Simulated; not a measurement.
## Kick test of a cell of GaP

It was relaxed at this level from a Materials Project cell.

All numbers below come from DFT PBE, scalar-relativistic, plane waves, PAW. Plane waves to 420 eV, a k mesh through Γ of 12×12×4 on the computed 4-atom cell and Gaussian smearing (0.02 eV); no spin polarisation.

The cell below (4 atoms, space group P6_3mc (No. 186)) is relaxed within its symmetry.

```xyz
4
Lattice="3.8811 0.0000 0.0000 -1.9405 3.3611 0.0000 0.0000 0.0000 6.3938" Properties=species:S:1:pos:R:3 pbc="T T T"
Ga    1.9405    1.1204    3.1966
Ga    0.0000    2.2408   -0.0003
P     1.9405    1.1204    5.5885
P     0.0000    2.2408    2.3916
```

For the test a repeat of it with 8 atoms (edges 3.88, 3.88, 12.79 Å) was strained at random (σ = 1.5 % a component), the atoms were moved at random (σ = 0.10 Å), and all was relaxed again on a coarse 6×6×1 mesh (in the run’s order of axes) with 0.10 eV smearing, with no symmetry imposed.

Task: What happens?

Result: It returns, within 1 meV/atom of the unmoved cell on that mesh and with the same symmetry when read at 0.1 Å (Cm at 0.01 Å, so small strains and shifts remain). So it is stable against the distortions that fit this cell and that this random move excites. Modes that don't fit the cell aren't tested.

Wall-clock times, where recorded: PBE single point (8 atoms), 9.7 s; PBE cell relaxation (2 runs, 4 to 8 atoms), 99 s to 2.3 min each. They ran on one thread of AMD EPYC (Zen 3). Launch command: `dft run input.yaml --threads 1 --pin off --max-ram 2560MiB --backend cpu --events-out ev --progress --plain --runs-dir out`. Each time covers all that its run computed. The hosts were shared, and the program was a development build.
